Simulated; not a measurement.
This input for LaSF was spoiled on purpose:

```yaml
crystal:
  lattice:
    - [4.0584432205, 0.0, 0.0]
    - [0.0, 4.0584432205, 0.0]
    - [0.0, 0.0, 7.0190342279]
  atoms:
    - { symbol: La, position: [0.5, 0.0, 0.2316675651] }
    - { symbol: La, position: [0.0, 0.5, 0.7683324349] }
    - { symbol: S, position: [0.5, 0.0, 0.6494868134] }
    - { symbol: S, position: [0.0, 0.5, 0.3505131866] }
    - { symbol: F, position: [0.0, 0.0, 0.0] }
    - { symbol: F, position: [0.5, 0.5, 0.0] }
basis:
  ecutwfc: 420
  ecutrho_ratio: 4
kpoints:
  mp_grid: { grid: [6, 6, 4] }
hamiltonian:
  xc: pbe
  pseudopotentials: { kind: nc }
scf:
  occupations: { method: gaussian, width: 0.05 }
  max_iter: 60
output:
  forces: true
  stress: true
magnetization:
  spin_polarized: true
  spin_orbit: true
```

Launched as:
```sh
dft run input.yaml --threads 4 --pin off --max-ram 8192MiB --backend cpu --events-out ev --progress --plain --runs-dir out
```

What is wrong with it?

Spin-orbit coupling on scalar files. Against the sound input: magnetization: {"noncollinear": true, "spin_orbit": true} → {"spin_polarized": true, "spin_orbit": true}; hamiltonian.pseudopotentials: {"kind": "nc"} (the cap on iterations is only a precaution).

What the program printed:

```
Error: 2 input errors — fix all and re-run
  1. inconsistent input (magnetization.spin_orbit, magnetization.noncollinear): true requires noncollinear: true — spin–orbit coupling acts on 2-spinor wavefunctions; set both flags
  2. inconsistent input (magnetization.spin_orbit, hamiltonian.pseudopotentials.kind): true requires a fully-relativistic hamiltonian.pseudopotentials.kind (nc_fr or paw_fr), or kind: all_electron without datasets and paw, which then solves Dirac's equation on LAPW. paw_fr resolves this project's PAW files (source: dft) by j as it reads them
```

The input was refused before any iteration. Cost: 0.03 s on 4 threads of Intel(R) Xeon(R) Platinum 8259CL CPU @ 2.50GHz (Skylake/Cascade Lake), on a shared host, peak memory 0.043 GiB. The run before the change (PBE with spin–orbit coupling, 420 eV, 6×6×4 mesh) gave:

| run | P (GPa) | gap on the mesh (eV) | cell moment (μB) | largest force component (eV/Å) |
| --- | --- | --- | --- | --- |
| sound | 0.0 | 1.45 | 0.00 (no moment typed) | 0.004 |

The chain of runs began from a cell as deposited in COD, expanded in volume.

Of that run: Semilocal functionals underestimate band gaps, commonly by a third or more.
